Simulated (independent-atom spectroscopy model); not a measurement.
k-ratios are calculated against notional pure-element standards by Monte Carlo with 8000 tracks; absorption is included, secondary fluorescence is not, and H to Be give no line.

**Question.** At 15 keV and take-off angle 40° a compound of density 7.329 g/cm³ gives the k-ratios Tl Mα 0.315, Sb Lα 0.201, Te Lα 0.411. It holds only these elements. What is its simplest formula?

**Answer.** The composition follows by iterating the matrix correction: TlSbTe₂, with mass fractions Tl 35.2 %, Sb 20.9 %, Te 43.9 %. The matrix corrections, mass fraction over k-ratio, are Tl 1.12, Sb 1.04, Te 1.07; the escaping fractions of the generated X-rays are Tl 0.74, Sb 0.82, Te 0.84.

Run: 0.73 s of CPU time on 1 thread of Intel(R) Xeon(R) Processor @ 2.60GHz (shared host), peak memory 0.87 GiB. The time includes the standards where they had not yet been cached.
